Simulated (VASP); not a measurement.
## SnAs: single point with PBE

The system is SnAs.

```
CELL_PARAMETERS angstrom
0.00000 2.84050 2.84050
2.84050 0.00000 2.84050
2.84050 2.84050 0.00000
ATOMIC_POSITIONS crystal
Sn 0.00000 0.00000 0.00000
As 0.50000 0.50000 0.50000
```

```json
{
 "Program": "VASP 6.6.1",
 "Task": "single point",
 "Functional": "PBE",
 "Potentials or basis": "VASP PAW PBE potentials, release 64 (Sn_d, As)",
 "Cutoff": "520 eV",
 "k mesh": "4 × 4 × 4",
 "Occupations": "tetrahedron",
 "Spin": "no spin polarisation",
 "Dipole correction": "no",
 "Charge": "0.1",
 "Further INCAR settings": "ALGO = Fast; EDIFF = 1e-06; NBANDS = 16; NELECT = 18.9"
}
```

* Band gap on the k mesh: none (metal or under the smearing width)

Levels at points of the mesh, in eV from the Fermi level:
| k point | band 7 | band 8 | band 9 | band 10 | band 11 | band 12 |
| --- | --- | --- | --- | --- | --- | --- |
| (0.00, 0.00, 0.00) | -1.93 | -0.55 | -0.55 | -0.55 | 6.14 | 6.14 |
| (0.50, 0.00, 0.00) | -8.06 | -0.06 | -0.06 | 1.49 | 1.91 | 1.91 |
| (0.50, 0.50, 0.00) | -5.40 | -4.99 | -2.82 | -2.82 | 3.28 | 8.27 |

It took 10 s on 1 thread of Intel(R) Xeon(R) Platinum 8259CL CPU @ 2.50GHz (Skylake/Cascade Lake), with other jobs on the host, peak memory 0.16 GiB.

Caveat: the k mesh is coarse (spacing up to 0.48 Å⁻¹), so the values aren't converged; the cell carries a net charge on a neutralising background, which shifts energy and pressure; the cell is charged against a uniform background, so pressure and absolute levels hang on convention.
